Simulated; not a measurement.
## Hf: stiffness from a series of strains

```
CELL_PARAMETERS angstrom
0.00000 2.22000 2.22000
2.22000 0.00000 2.22000
2.22000 2.22000 0.00000
ATOMIC_POSITIONS crystal
Hf 0.00000 0.00000 0.00000
```

The cell is COD entry 1534929, as deposited and not checked against the literature; nothing was relaxed.

Spin–orbit coupling is left out, though it moves levels of the heavy atoms by tenths of an eV or more.

Theory: DFT, PBE, all-electron LAPW, scalar-relativistic.

Numerical set-up: a Γ-centred 13×13×13 k mesh, Fermi–Dirac smearing of 0.03 eV, basis error target 1 meV/atom, no spin polarisation.

The strain is applied along the Cartesian axes of the cell as listed (γ is the engineering shear, twice εxy = εyz = εzx). Fractional coordinates are held (clamped ions).

σ is the change of stress from the unstrained cell, whose pressure is 3.28 GPa (positive in compression); in σ tension is positive, so slopes are stress–strain coefficients at that pressure. In a metal the k mesh adds noise.

Only quantities that a quadratic follows smoothly over the whole series are listed; rougher ones are left out.

| γ | σxy (GPa) |
| --- | --- |
| -0.0300 | -2.23 |
| -0.0200 | -1.48 |
| -0.0100 | -0.74 |
| 0.0000 | 0.00 |
| 0.0200 | 1.41 |
| 0.0300 | 2.00 |

**Question.** Fit the series and read off the stiffness at zero strain.

**Answer.** Least-squares fits y = p0 + p1 x + p2 x² to the rows give σxy (GPa): p1 = 71.1, p2 = -120. So C44 (clamped ions) = 71 GPa.

**Question.** One run, at γ = 0.0100, is withheld. Predict its row.

**Answer.** The fits give 0.70; the run gave 0.75.

Cost: 7 timed runs behind this took 14 to 28 s of wall time each (median 20 s), on one thread of Arm Neoverse V1 or Intel Xeon Platinum 8375C (Ice Lake), where recorded. Launch command of the longest: `dft run input.yaml --threads 1 --pin off --max-ram 3072MiB --backend cpu --events-out ev --progress --plain --runs-dir out`. Some hosts were shared, and the program was a development build.
